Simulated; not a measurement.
Crystal: WO3.

```
W O
1.0
     7.29800    0.00000    0.00000
    -3.64900    6.32025    0.00000
     0.00000    0.00000    3.89900
W O
3 9
Direct
  0.00000 0.50000 0.00000
  0.50000 0.50000 0.00000
  0.50000 0.00000 0.00000
  0.42400 0.21200 0.00000
  0.21200 0.78800 0.00000
  0.78800 0.57600 0.00000
  0.57600 0.78800 0.00000
  0.78800 0.21200 0.00000
  0.21200 0.42400 0.00000
  0.00000 0.50000 0.50000
  0.50000 0.50000 0.50000
  0.50000 0.00000 0.50000
```

```yaml
Program: an electronic-structure code
Task: relaxation of cell and atoms
Functional: PBE
Dispersion: D3(BJ)
Potentials_or_basis: built-in PAW
Cutoff: "420 eV (not typed: the program's choice for these potentials)"
k_mesh: 4 × 4 × 7
Occupations: fermi-dirac, width 0.05 eV
Spin: no spin polarisation
```

At the start: volume 14.99 Å³/atom.

**Question.** How do energy, volume and symmetry change on relaxing?

**Answer.** It ends after 7 steps and the volume is 15.17 Å³/atom (+1.2 %); space group P6/mmm (No. 191, to 0.05 Å).

The path:
```
step  energy change (eV)  largest force (eV/Å)  volume (Å³)
   1              0.0000                0.0701       179.84
   2             -0.2538                0.0684       182.10
   3             -0.2567                0.0015       181.81
   4             -0.2564                0.0008       181.90
   5             -0.2694                0.0010       181.90
   6             -0.2691                0.0004       182.02
   7             -0.2693                0.0004       182.02
```

Final structure:
```
W O
1.0
     7.42092    0.00000    0.00000
    -3.71046    6.42670    0.00000
     0.00000    0.00000    3.81651
W O
3 9
Direct
  0.00000 0.50000 0.00000
  0.50000 0.50000 0.00000
  0.50000 0.00000 0.00000
  0.42822 0.21411 0.00000
  0.21411 0.78589 0.00000
  0.78589 0.57178 0.00000
  0.57178 0.78589 0.00000
  0.78589 0.21411 0.00000
  0.21411 0.42822 0.00000
  0.00000 0.50000 0.50000
  0.50000 0.50000 0.50000
  0.50000 0.00000 0.50000
```

Caveat: the plane-wave basis is chosen anew once the cell has moved, so the energies of steps on either side of that aren't comparable; the pressure holds a Pulay correction of +0.6 GPa for the finite cutoff.

Time and hardware: a run of the PBE+D3(BJ) cell relaxation behind this (12 atoms in its input) took 26 s of wall time on 4 threads of Arm Neoverse V2, with a peak memory of 0.62 GiB. Command: `dft run input.yaml --threads 4 --pin off --max-ram 11264MiB --backend cpu --events-out ev --progress --plain --runs-dir out`. The host was shared, and the program was a development build.
